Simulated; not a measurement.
## MgPd3, space group Pm-3m: a comparison of functionals at one structure, step by step

Computed with the program's Python interface.

Run as a notebook:

```python
import csv

import dft as az

xtal = (
    az.Lattice.cubic(3.93603)
    .space_group(221)
    .atom("Mg", (0.0, 0.0, 0.0))
    .atom("Pd", (0.0, 0.5, 0.5))
)
```

```python
xtal.resolved().tree()["lattice"]
```

    ((3.93603, 0.0, 0.0), (2.4101232704239783e-16, 3.93603, 0.0),
     (2.4101232704239783e-16, 2.4101232704239783e-16, 3.93603))

```python
model = (
    xtal.calculation()
    .scf(tolerance=1e-07)
    .basis(510)
    .kpoints(spacing=0.29)
    .occupations("fermi_dirac")
    .stress()
)
```

```python
rows = []
for value in ["blyp", "pbesol", "lda"]:
    rep = model.functional(value).run(threads=1).report
    rows.append((value, rep["free_energy_ev"] / len(rep["lattice"]["sites"]), rep["n_iterations"], sum(rep["stress_gpa"][i][i] for i in range(3)) / 3, rep["n_kpoints"]))
```

    DeckWarning: output.stress: scf.convergence.dr2_threshold = 1e-7 eV (the SCF's general default) is looser than the 4e-10 eV advised for a printed stress (1e-10 eV for each atom of the cell: 4). What an SCF threshold leaves in a stress goes as its square root, and in the free energy as the threshold itself, and one [...]

```python
with open("xc.csv", "w", newline="") as handle:
    writer = csv.writer(handle)
    writer.writerow(["functional", "F/atom (eV)", "iterations", "P (GPa)", "k-points"])
    writer.writerows([round(v, 5) if isinstance(v, float) else v for v in row] for row in rows)
print(open("xc.csv").read())
```

    functional,F/atom (eV),iterations,P (GPa),k-points
    blyp,-5722.90176,7,10.42685,20
    pbesol,-5658.46734,7,-3.16725,20
    lda,-5609.30955,7,-7.98897,20

From lowest to highest: LDA (-8.0 GPa), PBEsol (-3.2 GPa) and BLYP (10.4 GPa). At a fixed cell a lower pressure usually means a smaller equilibrium volume, so LDA prefers the smallest cell and BLYP the largest.

BLYP can be off by several per cent in the lattices of metals, and by several GPa in the pressure at a fixed cell. For a metal this k-point mesh is coarse: on a finer one energies can move by several to tens of meV an atom and pressures by half a GPa or more, differences at one mesh by less. Pressure is positive in compression. This cell is a computed structure, which may not be the phase found in nature. Warnings are shown shortened and without file and line. Total energies of different functionals can't be compared; pressures, moments and gaps at this one structure can. Finished in 7.4 s on 1 thread of Arm Neoverse V2, on a shared host, peak memory 0.4 GiB.

(Lines on the test bed's own set-up are left out of the output.)
